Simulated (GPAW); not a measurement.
Here is a GPAW 26.7.0 calculation.

The input run.py:

```python
from ase import Atoms
from ase.calculators.mixing import SumCalculator
from ase.eos import EquationOfState
from ase.io import Trajectory
from ase.units import GPa
from dftd3.ase import DFTD3
from gpaw import GPAW, PW

atoms = Atoms(['Si', 'C'],
              cell=[[0.0, 2.179, 2.179],
                    [2.179, 0.0, 2.179],
                    [2.179, 2.179, 0.0]],
              scaled_positions=[[0.0, 0.0, 0.0],
                                [0.75, 0.75, 0.75]],
              pbc=True)

traj = Trajectory('eos.traj', 'w')
volumes, energies = [], []
for x in [0.94, 0.96, 0.98, 1.0, 1.02, 1.04, 1.06]:
    a = atoms.copy()
    a.set_cell(atoms.cell * x**(1 / 3), scale_atoms=True)
    calc = GPAW(mode=PW(800),
                xc='RPBE',
                kpts={'size': (10, 10, 10), 'gamma': True},
                occupations={'name': 'fermi-dirac', 'width': 0.05},
                nbands=11,
                convergence={'density': 1e-05, 'energy': 1e-05},
                maxiter=150,
                txt=f'eos-{x:.2f}.txt')
    a.calc = SumCalculator([calc, DFTD3(method='rpbe', damping='d3bj')])
    energies.append(a.get_potential_energy())
    volumes.append(a.get_volume())
    p = -a.get_stress()[:3].mean() / GPa
    calc.write(f'eos-{x:.2f}.gpw')
    traj.write(a)
    print(f'{x:.2f} {volumes[-1]:10.4f} A^3 {energies[-1]:14.6f} eV {p:9.3f} GPa', flush=True)

v0, e0, B = EquationOfState(volumes, energies, eos='birchmurnaghan').fit()
print(f'V0 = {v0:.4f} A^3, E0 = {e0:.6f} eV, B0 = {B / GPa:.2f} GPa')
```

Potentials or basis: the program's PAW data sets (release 1.2.1) made for this functional, pw.

The run is started by

```sh
$ OMP_NUM_THREADS=1 python run.py
```

(1) What does it give for the equilibrium volume?

(2) Estimate the bulk modulus.

Results:

(1) 9.70 Å³/atom (rough: see the caveat).

(2) 249 GPa (rough).

Caveat: the minimum lies near or beyond the end of the volumes run.

Run time: the RPBE+D3(BJ) equation of state behind this (2 atoms in its input) took 64 s (wall time) on one thread of Arm Neoverse V2. The host was shared with other jobs, which can slow a run.
